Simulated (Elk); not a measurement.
## GaP: equation of state with LDA

**What was measured.**

“Phosphorous dimerization in GaP at high pressure”, 2017, arxiv:1709.06667 reports, for a bulk crystal of GaP: bulk modulus 87.5 ± 0.6 GPa.

The system is GaP.

```xyz
2
Lattice="0.0000 2.7252 2.7252 2.7252 0.0000 2.7252 2.7252 2.7252 0.0000" Properties=species:S:1:pos:R:3 pbc="T T T"
Ga    0.0000    0.0000    0.0000
P     4.0879    4.0879    4.0879
```

```yaml
Program: Elk 11.2.3 (patched build)
Task: equation of state
Functional: LDA
Potentials_or_basis: APW+lo converged
rgkmax: 10
k_mesh: 8 × 8 × 8
Occupations: fermi-dirac, width 0.05 eV
Spin: no spin polarisation
Local_orbitals_added_to_the_species_files: "[\"P d\"]"
Muffin-tin_radii: Ga 2.17, P 1.99 bohr
gmaxvr: 20
lmaxapw: 10
lmaxo: 8
nrmtscf: 1.5
nxlo: 2
lorbcnd: yes
nempty: 8
epspot: 1e-06
epsengy: 1e-05
maxscl: 120
tforce: yes
```

```yaml
Equilibrium_volume: 19.60 Å³/atom
Bulk_modulus: 90 GPa
Pressure_derivative_of_the_bulk_modulus: 4.5
```

Energy against volume, from the lowest point:
```csv
volume (Å³/atom),energy (meV/atom)
19.026,4.56
19.431,0.00
19.836,0.37
20.240,5.14
20.645,13.83
21.050,26.04
21.455,41.37
```

All runs of the series together: 16 min on 4 threads of Intel(R) Xeon(R) Processor @ 2.50GHz (Skylake/Cascade Lake), with other jobs on the host.

A measured bulk modulus of GaP is 87.5 GPa (“Phosphorous dimerization in GaP at high pressure”, 2017, arxiv:1709.06667); the calculated 90 GPa misses it by +2.9 %. The fit is for a static lattice scaled at fixed shape and fixed fractional positions.

LDA usually gives volumes a few per cent too small.
